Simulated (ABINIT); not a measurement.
# SrFeO3 (Pm-3m) in ABINIT: convergence with cutoff

Aim: find how far cutoff must go before the results for SrFeO3 settle, at PBE. This setting moves, with any that are tied to it; all else stays.

All numbers are computed with ABINIT 10.8.3 (patched build); they aren't measurements. Logs are shortened: lines on timing, memory, paths and dates and some standing lists are left out, and cuts for length are marked. The log counts tension as positive stress, the text compression.

### 1 The structure

The structure is cubic, space group Pm-3m (No. 221). Conventional cell: a = 3.829 Å, b = 3.829 Å, c = 3.829 Å, α = 90.00°, β = 90.00°, γ = 90.00°. Sr (site symmetry m-3m) is surrounded by 12 O at 2.71 Å. Around Fe (site symmetry m-3m) lie 6 O at 1.91 Å. O (site symmetry 4/mmm) is surrounded by 2 Fe at 1.91 Å.

The cell is a database's computed one.

### 2 With cutoff 10.5 Ha

run.abi reads:

```
pp_dirpath "./"
pseudos "Sr.GGA_PBE-JTH.xml, Fe.GGA_PBE-JTH.xml, O.GGA_PBE-JTH.xml"

acell 3*1.0
rprim
     7.2354094515     0.0000000000     0.0000000000
     0.0000000000     7.2354094515     0.0000000000
     0.0000000000     0.0000000000     7.2354094515
ntypat 3
znucl 38 26 8
natom 5
typat 1 2 3 3 3
xred
     0.0000000000     0.0000000000     0.0000000000
     0.5000000000     0.5000000000     0.5000000000
     0.5000000000     0.5000000000     0.0000000000
     0.5000000000     0.0000000000     0.5000000000
     0.0000000000     0.5000000000     0.5000000000

ecut 10.5
pawecutdg 63.6
pawxcdev 0

kptopt 1
ngkpt 5 5 5
nshiftk 1
shiftk 0.0 0.0 0.0

ixc 11

nband 28
occopt 7
tsmear 0.05 eV

nsppol 2
spinat
     0.0000000000     0.0000000000     0.0000000000
     0.0000000000     0.0000000000     3.0000000000
     0.0000000000     0.0000000000     0.0000000000
     0.0000000000     0.0000000000     0.0000000000
     0.0000000000     0.0000000000     0.0000000000

nstep 100
tolvrs 1.0e-9

iomode 3
prtwf 0
prtden 0
prteig 0
prtebands 0
```

Potentials or basis: JTH PAW PBE v2.0.

Launch:

```
$ abinit run.abi > log 2>&1
```

Run time: 53 s. Hardware: 1 thread of Arm Neoverse V1, shared host; peak memory 0.17 GiB.

It converged, with:

| Property | Result |
| --- | --- |
| Free energy | -5543.3058 eV |
| Band gap on the k mesh | none (metal or under the smearing width) |
| Net moment | 3.09 μB per cell |
| Site moments | Sr +0.01; Fe +2.62; O +0.10 μB |
| Valence electrons inside the program's atomic spheres | Sr 7.33; Fe 14.34; O 4.58 |

### 3 With cutoff 13 Ha

Edit run.abi of step 2 so:

```diff
@@ -19,3 +19,3 @@
 
-ecut 10.5
+ecut 13.0
 pawecutdg 63.6
```

Potentials or basis: JTH PAW PBE v2.0.

Launch:

```
$ abinit run.abi > log 2>&1
```

Run time: 54 s. Hardware: 1 thread of Arm Neoverse V1, shared host; peak memory 0.17 GiB.

The run converged. Its results:

```
Free energy                                           : -5550.4401 eV
Band gap on the k mesh                                : none (metal or under the smearing width)
Net moment                                            : 3.09 μB per cell
Site moments                                          : Sr +0.01; Fe +2.62; O +0.10 μB
Valence electrons inside the program's atomic spheres : Sr 7.32; Fe 14.32; O 4.56
```

### 4 With cutoff 15.5 Ha

Edit run.abi of step 3 so:

```diff
@@ -19,3 +19,3 @@
 
-ecut 13.0
+ecut 15.5
 pawecutdg 63.6
```

Launch:

```
$ abinit run.abi > log 2>&1
```

Wall time 67 s (1 thread of Arm Neoverse V1, shared host); peak memory 0.18 GiB.

It converged, with:

* Free energy: -5552.2541 eV
* Band gap on the k mesh: none (metal or under the smearing width)
* Net moment: 3.09 μB per cell
* Site moments: Sr +0.01; Fe +2.62; O +0.10 μB
* Valence electrons inside the program's atomic spheres: Sr 7.32; Fe 14.32; O 4.55

### 5 With cutoff 18 Ha

Edit run.abi of step 4 so:

```diff
@@ -19,3 +19,3 @@
 
-ecut 15.5
+ecut 18.0
 pawecutdg 63.6
```

Launch:

```
$ abinit run.abi > log 2>&1
```

It took 82 s on 1 thread of Arm Neoverse V1, shared host; peak memory 0.18 GiB.

It converged, with:

| Item | Value |
| --- | --- |
| Free energy | -5552.7381 eV |
| Band gap on the k mesh | none (metal or under the smearing width) |
| Net moment | 3.09 μB per cell |
| Site moments | Sr +0.01; Fe +2.62; O +0.10 μB |
| Valence electrons inside the program's atomic spheres | Sr 7.32; Fe 14.32; O 4.54 |

### 6 With cutoff 22 Ha

Edit run.abi of step 5 so:

```diff
@@ -19,3 +19,3 @@
 
-ecut 18.0
+ecut 22.0
 pawecutdg 63.6
```

Potentials or basis: JTH PAW PBE v2.0.

Launch:

```
$ abinit run.abi > log 2>&1
```

Wall time 94 s (1 thread of Arm Neoverse V1, shared host); peak memory 0.19 GiB.

It converged, with:

- Free energy: -5552.8922 eV
- Band gap on the k mesh: none (metal or under the smearing width)
- Net moment: 3.09 μB per cell
- Site moments: Sr +0.01; Fe +2.62; O +0.10 μB
- Valence electrons inside the program's atomic spheres: Sr 7.32; Fe 14.32; O 4.54

### 7 With cutoff 26 Ha

Edit run.abi of step 6 so:

```diff
@@ -19,3 +19,3 @@
 
-ecut 22.0
+ecut 26.0
 pawecutdg 63.6
```

Launch:

```
$ abinit run.abi > log 2>&1
```

Run time: 2.1 min. Hardware: 1 thread of Arm Neoverse V1, shared host; peak memory 0.2 GiB.

The run converged. Its results:

| Item | Value |
| --- | --- |
| Free energy | -5552.9306 eV |
| Pressure | -0.4 GPa |
| Band gap on the k mesh | none (metal or under the smearing width) |
| Net moment | 3.09 μB per cell |
| Site moments | Sr +0.01; Fe +2.62; O +0.10 μB |
| Valence electrons inside the program's atomic spheres | Sr 7.32; Fe 14.32; O 4.54 |

### 8 With cutoff 30 Ha

Edit run.abi of step 7 so:

```diff
@@ -19,3 +19,3 @@
 
-ecut 26.0
+ecut 30.0
 pawecutdg 63.6
```

Launch:

```
$ abinit run.abi > log 2>&1
```

It took 2.4 min on 1 thread of Arm Neoverse V1, shared host; peak memory 0.21 GiB.

It converged, with:

| Item | Value |
| --- | --- |
| Free energy | -5552.9757 eV |
| Pressure | -0.5 GPa |
| Band gap on the k mesh | none (metal or under the smearing width) |
| Net moment | 3.09 μB per cell |
| Site moments | Sr +0.01; Fe +2.62; O +0.10 μB |
| Valence electrons inside the program's atomic spheres | Sr 7.32; Fe 14.32; O 4.54 |

### 9 With cutoff 35 Ha

Edit run.abi of step 8 so:

```diff
@@ -19,3 +19,3 @@
 
-ecut 30.0
+ecut 35.0
 pawecutdg 63.6
```

Potentials or basis: JTH PAW PBE v2.0.

Launch:

```
$ abinit run.abi > log 2>&1
```

Run time: 4.1 min. Hardware: 1 thread of Arm Neoverse V1, shared host; peak memory 0.22 GiB.

Results (log left out):

- Free energy: -5553.0090 eV
- Pressure: -0.1 GPa
- Band gap on the k mesh: none (metal or under the smearing width)
- Net moment: 3.09 μB per cell
- Site moments: Sr +0.01; Fe +2.63; O +0.10 μB
- Valence electrons inside the program's atomic spheres: Sr 7.32; Fe 14.32; O 4.54

### 10 With cutoff 41.5 Ha

Edit run.abi of step 9 so:

```diff
@@ -19,3 +19,3 @@
 
-ecut 35.0
+ecut 41.5
 pawecutdg 63.6
```

Potentials or basis: JTH PAW PBE v2.0.

Launch:

```
$ abinit run.abi > log 2>&1
```

run.abo:

```text
.Version 10.8.3 of ABINIT
 Symmetries : space group Pm -3 m (#221); Bravais cP (primitive cubic)
================================================================================
 Values of the parameters that define the memory need of the present run
     intxc =       0    ionmov =       0      iscf =      17    lmnmax =      18
     lnmax =       6     mgfft =      45  mpssoang =       3    mqgrid =    3001
     natom =       5  nloc_mem =       2    nspden =       2   nspinor =       1
    nsppol =       2      nsym =      48    n1xccc =       1    ntypat =       3
    occopt =       7   xclevel =       2
       mpw =        4854          nfft =       91125          nkpt =          10
 PAW method is used; the additional fine FFT grid is defined by:
   mgfftf=        54    nfftf =    157464
================================================================================
================================================================================

--------------------------------------------------------------------------------
------------- Echo of variables that govern the present computation ------------
--------------------------------------------------------------------------------
 -outvars: echo values of preprocessed input variables --------
            acell      1.0000000000E+00  1.0000000000E+00  1.0000000000E+00 Bohr
              amu      8.76200000E+01  5.58470000E+01  1.59994000E+01
             ecut      4.15000000E+01 Hartree
              ixc          11
         kptrlatt        5    0    0      0    5    0      0    0    5
          kptrlen      3.61770473E+01
            natom           5
            nband          28
            ngfft          45      45      45
          ngfftdg          54      54      54
             nkpt          10
           nspden           2
           nsppol           2
            nstep         100
             nsym          48
           ntypat           3
           occopt           7
        pawecutdg      6.36000000E+01 Hartree
         pawxcdev           0
           prtden           0
        prtebands           0
           prteig           0
            prtwf           0
            rprim      7.2354094515E+00  0.0000000000E+00  0.0000000000E+00
                       0.0000000000E+00  7.2354094515E+00  0.0000000000E+00
                       0.0000000000E+00  0.0000000000E+00  7.2354094515E+00
          spgroup         221
           spinat      0.0000000000E+00  0.0000000000E+00  0.0000000000E+00
                       0.0000000000E+00  0.0000000000E+00  3.0000000000E+00
                       0.0000000000E+00  0.0000000000E+00  0.0000000000E+00
                       0.0000000000E+00  0.0000000000E+00  0.0000000000E+00
                       0.0000000000E+00  0.0000000000E+00  0.0000000000E+00
           tolvrs      1.00000000E-09
           tsmear      1.83746611E-03 Hartree
            typat      1  2  3  3  3
           useylm           1
           xangst      0.0000000000E+00  0.0000000000E+00  0.0000000000E+00
                       1.9144068953E+00  1.9144068953E+00  1.9144068953E+00
                       1.9144068953E+00  1.9144068953E+00  0.0000000000E+00
                       1.9144068953E+00  0.0000000000E+00  1.9144068953E+00
                       0.0000000000E+00  1.9144068953E+00  1.9144068953E+00
            xcart      0.0000000000E+00  0.0000000000E+00  0.0000000000E+00
                       3.6177047257E+00  3.6177047257E+00  3.6177047257E+00
                       3.6177047257E+00  3.6177047257E+00  0.0000000000E+00
                       3.6177047257E+00  0.0000000000E+00  3.6177047257E+00
                       0.0000000000E+00  3.6177047257E+00  3.6177047257E+00
             xred      0.0000000000E+00  0.0000000000E+00  0.0000000000E+00
                       5.0000000000E-01  5.0000000000E-01  5.0000000000E-01
[... 189 lines left out ...]
    4     -0.00000000000000    -0.00000000000000    -0.00000000000000
    5     -0.00000000000000    -0.00000000000000    -0.00000000000000
 frms,max,avg= 0.0000000E+00 0.0000000E+00   0.000E+00  0.000E+00  0.000E+00 h/b

 cartesian forces (eV/Angstrom) at end:
    1     -0.00000000000000    -0.00000000000000    -0.00000000000000
    2     -0.00000000000000    -0.00000000000000    -0.00000000000000
    3     -0.00000000000000    -0.00000000000000    -0.00000000000000
    4     -0.00000000000000    -0.00000000000000    -0.00000000000000
    5     -0.00000000000000    -0.00000000000000    -0.00000000000000
 frms,max,avg= 0.0000000E+00 0.0000000E+00   0.000E+00  0.000E+00  0.000E+00 e/A
 length scales=  1.000000000000  1.000000000000  1.000000000000 bohr
              =  0.529177210544  0.529177210544  0.529177210544 angstroms
 Fermi (or HOMO) energy (hartree) =   0.24420   Average Vxc (hartree)=  -0.42077
 Magnetization (Bohr magneton)=  3.08800002E+00
 Total spin up =  2.35440000E+01   Total spin down =  2.04560000E+01
 Eigenvalues (hartree) for nkpt=  10  k points, SPIN UP:
 kpt#   1, nband= 28, wtk=  0.00800, kpt=  0.0000  0.0000  0.0000 (reduced coord)
  -3.06941   -1.81933   -1.81933   -1.81933   -0.97417   -0.45424   -0.39886   -0.39886
  -0.31319   -0.31319   -0.31319    0.06816    0.06816    0.06816    0.10987    0.10987
   0.10987    0.16326    0.16326    0.16326    0.16516    0.16516    0.19201    0.19201
   0.19201    0.42419    0.42419    0.46325
      occupation numbers for kpt#   1
   1.00000    1.00000    1.00000    1.00000    1.00000    1.00000    1.00000    1.00000
   1.00000    1.00000    1.00000    1.00000    1.00000    1.00000    1.00000    1.00000
   1.00000    1.00000    1.00000    1.00000    1.00000    1.00000    1.00000    1.00000
   1.00000    0.00000    0.00000    0.00000
 prteigrs : prtvol=0 or 1, do not print more k-points.

 Eigenvalues (hartree) for nkpt=  10  k points, SPIN DOWN:
 kpt#   1, nband= 28, wtk=  0.00800, kpt=  0.0000  0.0000  0.0000 (reduced coord)
  -2.95397   -1.70710   -1.70710   -1.70710   -0.97380   -0.44682   -0.39007   -0.39007
  -0.31271   -0.31271   -0.31271    0.07240    0.07240    0.07240    0.17521    0.17521
   0.17521    0.19871    0.19871    0.19871    0.21237    0.21237    0.21237    0.25409
   0.25409    0.42737    0.42737    0.46905
      occupation numbers for kpt#   1
   1.00000    1.00000    1.00000    1.00000    1.00000    1.00000    1.00000    1.00000
   1.00000    1.00000    1.00000    1.00000    1.00000    1.00000    1.00000    1.00000
   1.00000    1.00000    1.00000    1.00000    1.00000    1.00000    1.00000    0.00000
   0.00000    0.00000    0.00000    0.00000
 prteigrs : prtvol=0 or 1, do not print more k-points.

--- !EnergyTerms
iteration_state     : {dtset: 1, }
comment             : Components of total free energy in Hartree
kinetic             :  4.42314187205172E+01
hartree             :  5.30472728719331E+01
xc                  : -1.92034646284719E+01
Ewald energy        : -1.35715536478434E+02
psp_core            :  7.91934852268996E+00
local_psp           : -1.50342151989172E+02
PAW spherical_terms : -4.00627715586904E+00
internal            : -2.04069390136807E+02
'-kT*entropy'       : -1.55094703518346E-04
total_energy        : -2.04069545231510E+02
total_energy_eV     : -5.55301521633632E+03
...

--- !EnergyTermsDC
iteration_state     : {dtset: 1, }
comment             : '"Double-counting" decomposition of free energy'
band_energy         : -2.03000630373917E+01
Ewald energy        : -1.35715536478434E+02
psp_core            :  7.91934852268996E+00
xc_dc               : -4.93789798514417E+01
PAW spherical_terms : -6.59415721519387E+00
internal            : -2.04069388059771E+02
'-kT*entropy'       : -1.55094703518346E-04
total_energy_dc     : -2.04069543154475E+02
total_energy_dc_eV  : -5.55301515981730E+03
...

--- !EnergyTermsWithPAWCore
iteration_state     : {dtset: 1, }
comment             : 'Components of total free energy, including PAW core contributions'
Total energy        : -4.67825922914905E+03
Total energy DC     : -4.67825922707202E+03
Total energy (eV)   : -1.27301918843200E+05
Total energy DC (eV): -1.27301918786681E+05
...

 Cartesian components of stress tensor (hartree/bohr^3)
  sigma(1 1)= -2.44861108E-06  sigma(3 2)=  0.00000000E+00
  sigma(2 2)= -2.44861108E-06  sigma(3 1)=  0.00000000E+00
  sigma(3 3)= -2.44861108E-06  sigma(2 1)=  0.00000000E+00

-Cartesian components of stress tensor (GPa)         [Pressure=  7.2041E-02 GPa]
- sigma(1 1)= -7.20406251E-02  sigma(3 2)=  0.00000000E+00
- sigma(2 2)= -7.20406251E-02  sigma(3 1)=  0.00000000E+00
- sigma(3 3)= -7.20406251E-02  sigma(2 1)=  0.00000000E+00

== END DATASET(S) ==============================================================
================================================================================

 -outvars: echo values of variables after computation  --------
            acell      1.0000000000E+00  1.0000000000E+00  1.0000000000E+00 Bohr
           etotal     -2.0406954315E+02
            fcart     -0.0000000000E+00 -0.0000000000E+00 -0.0000000000E+00
                      -0.0000000000E+00 -0.0000000000E+00 -0.0000000000E+00
                      -0.0000000000E+00 -0.0000000000E+00 -0.0000000000E+00
                      -0.0000000000E+00 -0.0000000000E+00 -0.0000000000E+00
                      -0.0000000000E+00 -0.0000000000E+00 -0.0000000000E+00
            rprim      7.2354094515E+00  0.0000000000E+00  0.0000000000E+00
                       0.0000000000E+00  7.2354094515E+00  0.0000000000E+00
                       0.0000000000E+00  0.0000000000E+00  7.2354094515E+00
           strten     -2.4486110773E-06 -2.4486110773E-06 -2.4486110773E-06
                       0.0000000000E+00  0.0000000000E+00  0.0000000000E+00
           xangst      0.0000000000E+00  0.0000000000E+00  0.0000000000E+00
                       1.9144068953E+00  1.9144068953E+00  1.9144068953E+00
                       1.9144068953E+00  1.9144068953E+00  0.0000000000E+00
                       1.9144068953E+00  0.0000000000E+00  1.9144068953E+00
                       0.0000000000E+00  1.9144068953E+00  1.9144068953E+00
             xred      0.0000000000E+00  0.0000000000E+00  0.0000000000E+00
                       5.0000000000E-01  5.0000000000E-01  5.0000000000E-01
                       5.0000000000E-01  5.0000000000E-01  0.0000000000E+00
                       5.0000000000E-01  0.0000000000E+00  5.0000000000E-01
                       0.0000000000E+00  5.0000000000E-01  5.0000000000E-01
 Calculation completed.
```

It took 3.8 min on 1 thread of Arm Neoverse V1, shared host; peak memory 0.25 GiB.

What came out:

| Item | Value |
| --- | --- |
| Free energy | -5553.0152 eV |
| Pressure | 0.1 GPa |
| Band gap on the k mesh | none (metal or under the smearing width) |
| Net moment | 3.09 μB per cell |
| Site moments | Sr +0.01; Fe +2.63; O +0.10 μB |
| Valence electrons inside the program's atomic spheres | Sr 7.32; Fe 14.32; O 4.54 |

### 11 Summary

```csv
cutoff,"energy less the tightest run, at zero smearing (meV/atom)",SCF cycles,CPU time (s),peak memory (GiB)
10.5 Ha,1941.82,28,53,0.17
13 Ha,515.01,25,54,0.17
15.5 Ha,152.20,26,67,0.18
18 Ha,55.40,26,82,0.18
22 Ha,24.59,25,94,0.19
26 Ha,16.92,26,130,0.2
30 Ha,7.90,27,140,0.21
35 Ha,1.23,38,240,0.22
41.5 Ha,0.00,26,230,0.25
```

Not settled before the last step: the energy (to 1 meV/atom). The tightest run that finished is the yardstick and may itself not be fully converged.

Caveats: a cell with one magnetic atom can't hold antiferromagnetic order, which such compounds often take; semilocal functionals often make such compounds metallic where correlation or magnetic order opens a gap, which also shifts bond lengths.
